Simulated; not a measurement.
Input and command of a plane-wave DFT calculation:

```yaml
crystal:
  lattice:
    - [5.267944198, -3.1080956438, 0.0029218873]
    - [5.267944198, 3.1080956438, 0.0029218873]
    - [-3.6146741348, 0.0, 4.8473191548]
  atoms:
    - { symbol: Hf, position: [0.6703532135, 0.134315404, 0.4270180124] }
    - { symbol: Hf, position: [0.8496878655, 0.3711352597, 0.0708011703] }
    - { symbol: Hf, position: [0.134315404, 0.6703532135, 0.9270180124] }
    - { symbol: Hf, position: [0.3711352597, 0.8496878655, 0.5708011703] }
    - { symbol: "N", position: [0.0405790515, 0.9490348124, 0.7353740342] }
    - { symbol: "N", position: [0.9490348124, 0.0405790515, 0.2353740342] }
    - { symbol: "N", position: [0.545307987, 0.7457417417, 0.2530536907] }
    - { symbol: "N", position: [0.7457417417, 0.545307987, 0.7530536907] }
    - { symbol: O, position: [0.2516659621, 0.4421767025, 0.2637520924] }
    - { symbol: O, position: [0.4421767025, 0.2516659621, 0.7637520924] }
basis:
  ecutwfc: 420
kpoints:
  mp_grid: { grid: [6, 6, 6] }
hamiltonian:
  xc: pbesol
scf:
  occupations: { method: gaussian, width: 0.05 }
output:
  forces: true
  stress: true
  eigenvalues: true
```

```bash
dft run input.yaml --threads 2 --pin off --max-ram 5120MiB --backend cpu --events-out ev --progress --plain --runs-dir out
```

Processor: Intel(R) Xeon(R) 6975P-C (Granite Rapids), 2 threads, on a host shared with other jobs.

Q: Estimate time, memory and problem size.

A: About 21 s on 2 threads of Intel(R) Xeon(R) 6975P-C (Granite Rapids), with other jobs on the host, peak memory 0.92 GiB. It solves 82 bands at 68 k points (the mesh reduced by symmetry) with about 3081 plane waves, in 9 SCF iterations.
